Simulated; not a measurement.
# Does relaxation matter for the field gradients of Li2O with Cd replacing Li?

Start: a supercell of Li2O (antifluorite type, Fm-3m) built from a refined structure from the COD, with all atoms left at the host's positions.

```cif
data_Li15CdO8
_symmetry_space_group_name_H-M 'F-43m'
_symmetry_Int_Tables_number 216
_cell_length_a 9.2200
_cell_length_b 9.2200
_cell_length_c 9.2200
_cell_angle_alpha 90.000
_cell_angle_beta 90.000
_cell_angle_gamma 90.000
loop_
_atom_site_label
_atom_site_type_symbol
_atom_site_symmetry_multiplicity
_atom_site_Wyckoff_symbol
_atom_site_fract_x
_atom_site_fract_y
_atom_site_fract_z
Cd Cd 4 a 0.5000 0.0000 0.5000
Li2 Li 24 g 0.7500 0.0000 0.7500
Li8 Li 4 b 0.0000 0.5000 0.0000
Li9 Li 4 d 0.7500 0.7500 0.7500
Li10 Li 24 f 0.0000 0.7500 0.0000
Li16 Li 4 c 0.2500 0.2500 0.2500
O17 O 16 e 0.3750 0.1250 0.3750
O20 O 16 e 0.8750 0.8750 0.6250
```

One atom of each set is listed; the run and its k-mesh use a cell of 24 atoms with edges of 6.52, 6.52, 6.52 Å.

Computed with an electronic-structure code: DFT, PBE, plane waves and PAW, scalar-relativistic, 420 eV cutoff, Γ-centred 4×4×4 k-points, Fermi–Dirac smearing 0.01 eV, cell charge +1.

The largest force at the start is 3.2 eV/Å. Relaxing the ions at fixed cell moves them by 0.149 Å at most (atom 10, Li) and 0.092 Å rms. End positions:

Cd (0.5000, 0.0000, 0.5000)
Li2 (0.7500, 0.9995, 0.7500)
Li8 (0.0000, 0.5000, 0.0000)
Li9 (0.7500, 0.7500, 0.7500)
Li10 (0.0000, 0.7338, 0.0000)
Li16 (0.2500, 0.2500, 0.2500)
O17 (0.3668, 0.1332, 0.3668)
O20 (0.8757, 0.8757, 0.6243)

| site | moved (Å) | first shell before | first shell after | V_zz before (10²¹ V/m²) | η before |
| --- | --- | --- | --- | --- | --- |
| Cd | 0.000 | 4 O at 2.00 Å | 4 O at 2.13 Å | 0.00 | – |
| Li2 | 0.004 | 4 O at 2.00 Å | 4 O at 1.96–2.00 Å | 0.065 | 0.90 |
| Li10 | 0.149 | 4 O at 2.00 Å | 4 O at 1.91–2.13 Å; also 5 Li at 2.16–2.31 Å | 0.10 | 0.89 |
| O17 | 0.131 | 7 Li at 2.00 Å, 1 Cd at 2.00 Å | 7 Li at 1.86–2.13 Å, 1 Cd at 2.13 Å | 4.48 | 0.00 |
| O20 | 0.011 | 8 Li at 2.00 Å | 8 Li at 1.91–2.01 Å | -0.71 | 0.00 |

**Question.** How do the gradients change?

**Answer.** 

| site | V_zz after | η after | change of V_zz |
| --- | --- | --- | --- |
| Cd | 0.00 | – | 0.00 |
| Li2 | -0.043 | 0.87 | – |
| Li10 | -0.21 | 0.25 | – |
| O17 | 4.40 | 0.00 | -0.08 |
| O20 | 0.32 | 0.00 | +1.03 |

The largest change of V_zz along a kept axis is on O20, from -0.71 to 0.32. In per cent, |V_zz| changes by -2 on O (all sites that start above 0.5, bar those whose gradient vanishes or changes sign or whose main axis turns by over 40°). V_zz changes sign on O20 (same axis). On Li10, Li2 the largest principal value lies along another axis in the second run, so the two V_zz can't be compared directly. Other sites without a gradient aren't listed.

The defect repeats with the cell of 24 atoms, so it feels its images: sites between two images don't show the values beside a lone defect, and zeros or small values of η there can come from the images' arrangement. A uniform background compensates the cell's charge. Without spin–orbit coupling (the program notes it for Cd) the gradients can shift by some per cent, and by up to a factor of two, as the program warns. With these PAW files V_zz is typically within 2 to 3 % of all-electron values, but misses above 10 % occur on Li.
Before: The cell keeps the host's lattice, where the PBE pressure is 20 GPa (in a charged cell this depends on the convention for the mean potential). The neighbours have not yet relaxed around the defect (largest force 3.2 eV/Å), so the values at and beside it are those of a strained start, not of the defect in a real crystal.
After: The relaxation keeps the site symmetry -43m of the start, so the impurity can't leave its site; a start off the site could end lower. The cell keeps the host's lattice, where the PBE pressure is 16 GPa (in a charged cell this depends on the convention for the mean potential).

Of two timed runs behind this (inputs of 24 atoms), the shorter took 19 s of wall time and the longer 46 s, on one thread of Arm Neoverse V1. Launch command: `dft run input.yaml --threads 1 --pin off --max-ram 3072MiB --backend cpu --events-out ev --progress --plain --runs-dir out`. The machines were shared with other jobs. The program was a development build.
